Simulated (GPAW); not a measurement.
Runs of GPAW 26.7.0 on Al. The structure is cubic, space group Fm-3m (No. 225). The conventional cell has a = 4.050 Å, b = 4.050 Å, c = 4.050 Å, α = 90.00°, β = 90.00°, γ = 90.00°. Around Al (site symmetry m-3m) lie 12 Al at 2.86 Å. 

```csv
task,level,potentials or basis,cell,k mesh,cutoff (eV),smearing,optimizer,fmax,max steps,convergence,eta,gap on the mesh (eV),pressure (GPa),V0 of scaled cells (Å³/atom),relaxed volume (Å³/atom),B0 (GPa)
equation of state,PBE,"SG15 ONCV 1.2, pw",as given,11 × 11 × 11,1100,fermi-dirac 0.05 eV,-,-,-,-,-,-,-,16.56,-,79
relaxation of cell and atoms,PBEsol+D3(BJ),"PAW data sets generated in the run's folder for this functional, pw",relaxed,11 × 11 × 11,600,fermi-dirac 0.05 eV,BFGS,0.05 eV/Å,60,density=1e-05 forces=0.0001,-,none,0.3,-,15.58,-
relaxation of cell and atoms,PBE+D3(BJ),"GPAW PAW data sets (gpaw-data 1.2.1), pw",relaxed,11 × 11 × 11,600,fermi-dirac 0.05 eV,LBFGS,0.05 eV/Å,100,density=1e-05 forces=0.0001,-,none,0.2,-,(b),-
equation of state,PBE+D3,"GPAW PAW data sets (gpaw-data 1.2.1), pw",as given,11 × 11 × 11,600,fermi-dirac 0.05 eV,-,-,-,-,-,-,-,(a),-,84
optical spectrum,RPBE,"the program's PAW data sets (release 1.2.1) made for this functional, pw",as given,9 × 9 × 9,400,fermi-dirac 0.05 eV,-,-,-,-,0.1 eV,none,-,-,-,-
equation of state,BLYP+D4,"PAW data sets generated in the run's folder for this functional, pw",as given,11 × 11 × 11,600,fermi-dirac 0.05 eV,-,-,-,-,-,-,-,15.85,-,78
single point,RPBE,"the program's PAW data sets (release 1.2.1) made for this functional, pw",as given,11 × 11 × 11,600,gaussian 0.05 eV,-,-,-,-,-,none,1.1,-,-,-
electrostatic potential,revPBE+D3(BJ),"the program's PAW data sets (release 1.2.1) made for this functional, pw",as given,11 × 11 × 11,600,methfessel-paxton 0.2 eV,-,-,-,-,-,none,-5.6,-,-,-
single point,RPBE,"the program's PAW data sets (release 1.2.1) made for this functional, pw",as given,11 × 11 × 11,600,gaussian 0.02 eV,-,-,-,-,-,none,1.1,-,-,-
single point,LDA,"the program's PAW data sets (release 1.2.1) made for this functional, pw",as given,9 × 9 × 9,450,fermi-dirac 0.01 eV,-,-,-,-,-,none,-3.3,-,-,-
single point,PBE,"GPAW PAW data sets (gpaw-data 1.2.1), pw",as given,11 × 11 × 11,600,gaussian 0.025 eV,-,-,-,-,-,none,-0.4,-,-,-
band structure,r4SCAN,"GPAW PAW data sets (gpaw-data 1.2.1), pw",as given,11 × 11 × 11,600,fermi-dirac 0.05 eV,-,-,-,-,-,-,-3.0,-,-,-
```

Alike in all rows: no spin polarisation.

Question: Fill in the values left out.

Answer: (a) 16.15; (b) 15.83.

Caveats: pairwise dispersion overbinds metals, which lowers pressure and volume (some runs); the real-space grid changes only in steps as the cell moves (some runs); the intraband term hangs on this k mesh (some runs); the long-wavelength limit can be off by a per cent or two (some runs); this smearing can pin the Fermi level at a band edge (some runs); the cutoff is short for stress and forces, so pressures can be off by a GPa or more (some runs); the PAW data sets were made with another functional, which shifts forces and pressure a little (some runs).

A k mesh can miss the band edges.

A gap of «none» marks a metal or a gap under the smearing width.

Not every run made on this cell is shown here.

Timing: 12 timed runs behind this took 2.6 s to 1.9 min of wall time each (median 17 s), on one thread of various Arm Neoverse and Intel Xeon processors. Among them: LDA single point, 2.6 s; PBE single point, 6.5 s; PBE+D3(BJ) cell relaxation, 16 s; PBE+D3 equation of state, 37 s; BLYP+D4 equation of state, 44 s; PBE equation of state, 1.9 min. The times give a sense of scale, and aren't a controlled comparison. The hosts were shared with other jobs, which can slow a run.
